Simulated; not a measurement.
Here is a calculation.

The input input.yaml:

```yaml
crystal:
  lattice:
    - [0.0, 2.8304, 2.8304]
    - [2.8304, 0.0, 2.8304]
    - [2.8304, 2.8304, 0.0]
  atoms:
    - { symbol: As, position: [0.75, 0.75, 0.75] }
    - { symbol: Al, position: [0.0, 0.0, 0.0] }
kpoints:
  mp_grid: { grid: [8, 8, 8] }
scf:
  occupations: { method: gaussian, width: 0.027 }
hamiltonian:
  xc: pbe
  pseudopotentials: { kind: all_electron, lapw: { basis_error: 0.001 } }
output:
  forces: true
  stress: true
  eigenvalues: true
```

Potentials or basis: all-electron LAPW, scalar-relativistic.

Command:

```sh
$ dft run input.yaml --threads 1 --pin off --max-ram 3072MiB --backend cpu --events-out ev --progress --plain --runs-dir out
```

(1) Predict the band gap on the k mesh.

(2) What does it give for the pressure?

Answers

(1) 1.44 eV, indirect (least direct gap 2.05 eV).

(2) 2.6 GPa.

The PBE single point behind this (2 atoms in its input) took 10 s of wall time on one thread of Arm Neoverse V1, with a peak memory of 0.26 GiB. The host was shared with other jobs. The program was a development build.
